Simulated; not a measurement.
Rb2Pt3S4, 9 atoms in the cell. The typed cell holds 9 atoms: a = 8.579 Å, b = 7.378 Å, c = 6.292 Å, α = 77.30°, β = 57.03°, γ = 45.68°.  The cell isn't the ideal one: atoms moved at random, drawn with an rms of 0.05 Å.

| Property | Result |
| --- | --- |
| Program | unnamed code |
| Task | single point |
| Functional | PBE |
| Potentials or basis | built-in PAW |
| Cutoff | 420 eV (not typed: the program's choice for these potentials) |
| k mesh | 5 × 5 × 5 |
| Occupations | fermi-dirac, width 0.05 eV |
| Spin | no spin polarisation |

Potentials or basis: built-in PAW.

The run is started by

```sh
$ dft run input.yaml --threads 4 --pin off --max-ram 11264MiB --backend cpu --events-out ev --progress --plain --runs-dir out
```

Hardware: 4 threads of Intel(R) Xeon(R) 6975P-C (Granite Rapids), on a shared host.

Problem. Estimate the wall time of this run.

Solution. Run time: 14 s on 4 threads of Intel(R) Xeon(R) 6975P-C (Granite Rapids), on a shared host, peak memory 1.1 GiB. Counts: scf iterations 8, plane waves 4539, k points 63, bands 58.
